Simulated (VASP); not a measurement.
**SnS: relaxation of cell and atoms with LDA**

The system is SnS.

```
CELL_PARAMETERS angstrom
0.00000 2.90000 2.90000
2.90000 0.00000 2.90000
2.90000 2.90000 0.00000
ATOMIC_POSITIONS crystal
Sn 0.50000 0.50000 0.50000
S 0.00000 0.00000 0.00000
```

Measurements of this composition are mostly on another form, of space group No. 62.

```json
{
 "Program": "VASP 6.6.1",
 "Task": "relaxation of cell and atoms",
 "Functional": "LDA",
 "Potentials or basis": "VASP PAW LDA potentials, release 64 (Sn_d, S)",
 "Cutoff": "600 eV",
 "k mesh": "10 × 10 × 10",
 "Occupations": "gaussian, width 0.03 eV",
 "Spin": "no spin polarisation",
 "Further INCAR settings": "ALGO = Normal; EDIFF = 1e-06; IBRION = 2; EDIFFG = -0.01; NSW = 90; ISIF = 3"
}
```

- Relaxed volume: 23.10 Å³/atom
- Relaxed cell: a = 4.028 Å, b = 4.028 Å, c = 4.028 Å, α = 60.00°, β = 60.00°, γ = 60.00°
- Space group after relaxing (to 0.05 Å): Fm-3m (No. 225)
- Energy gained by relaxing: 13.3 meV/atom
- Ionic steps: 3
- Pressure after relaxing: 0.0 GPa
- Band gap on the k mesh: 0.47 eV, direct

The path:
```
step  energy change (eV)  largest force (eV/Å)  pressure (GPa)  volume (Å³)
   1              0.0000                0.0000           -3.16        48.78
   2             -0.0240                0.0000            1.09        45.46
   3             -0.0266                0.0000            0.05        46.20
```

Final structure:
```yaml
crystal:
  lattice:
    - [0.00000, 2.84805, 2.84805]
    - [2.84805, 0.00000, 2.84805]
    - [2.84805, 2.84805, 0.00000]
  atoms:
    - { symbol: Sn, position: [0.50000, 0.50000, 0.50000] }
    - { symbol: S, position: [0.00000, 0.00000, 0.00000] }
```

Levels at points of the mesh, in eV from the valence-band top:
```
           k point  band 7  band 8  band 9  band 10  band 11  band 12  band 13  band 14
(0.00, 0.00, 0.00)   -4.62   -2.66   -2.66    -2.66     5.03     5.03     5.03     5.93
(0.50, 0.00, 0.00)   -8.56   -2.41   -2.41    -0.05     0.92     1.40     1.40     8.43
(0.50, 0.50, 0.00)   -6.20   -5.89   -4.17    -4.17     2.83     5.75     5.75     5.83
```

Wall time 30 s on 1 thread of Intel(R) Xeon(R) 6975P-C (Granite Rapids), on a shared host, peak memory 0.19 GiB.

Caveat: spin-orbit coupling is left out, which moves the levels of the heavy elements. LDA usually gives volumes a few per cent too small.
